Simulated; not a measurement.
Runs of the program on Nb2N. Symmetry: P-3m1, No. 164, trigonal system. The conventional cell has a = 3.157 Å, b = 3.157 Å, c = 4.857 Å, α = 90.00°, β = 90.00°, γ = 120.00°. Around Nb (site symmetry 3m) lie 3 N at 2.18 Å. Around N (site symmetry -3m) lie 6 Nb at 2.18 Å. The cell comes from a database or a generator and needn't be the stable form of this composition.

```tsv
task	level	cell	target pressure (GPa)	gap on the mesh (eV)	pressure (GPa)	largest force (eV/Å)
single point	PBE	strained by +2 %	-	none	-3.3	0.23
relaxation of cell and atoms	PBEsol	relaxed to 20 GPa	20	none	20.0	-
relaxation of cell and atoms	PBEsol	relaxed to 10 GPa	10	none	10.0	-
relaxation of cell and atoms	PBEsol	relaxed to 2 GPa	2	none	2.0	-
single point	PBE	strained by +1 %	-	none	-3.3	0.23
relaxation of cell and atoms	PBEsol	relaxed to 30 GPa	30	none	30.0	-
relaxation of cell and atoms	PBEsol	relaxed to 5 GPa	5	none	5.0	-
relaxation of cell and atoms	PBEsol	relaxed	-	none	0.0	-
single point	PBE	strained by +4 %	-	none	-3.0	(a)
```

Alike in all rows: potentials or basis built-in PAW; no spin polarisation; k mesh 10 × 10 × 6; cutoff (eV) 420; smearing fermi-dirac 0.05 eV.

Estimate the missing entries.

(a) 0.20.

Caveats: the plane-wave basis is chosen anew once the cell has moved, so the energies of steps on either side of that aren't comparable (some runs); the PAW data sets come from PBE, with cores solved anew for the run's functional, which leaves a small shift of forces and pressure (some runs).

A k mesh can miss the band edges, and the runs leave out spin-orbit coupling on Nb.

A gap of «none» marks a metal or a gap under the smearing width.

Wall time of the runs with 3 atoms in the input: PBE single point (3 runs), 4.9 to 6.9 s each; PBEsol cell relaxation (6 runs), 13 to 14 s each. They ran on 2 threads of Arm Neoverse V2. Launch command: `dft run input.yaml --threads 2 --pin off --max-ram 5632MiB --backend cpu --events-out ev --progress --plain --runs-dir out`. Each time covers all that its run computed. The hosts were shared, and the program was a development build.
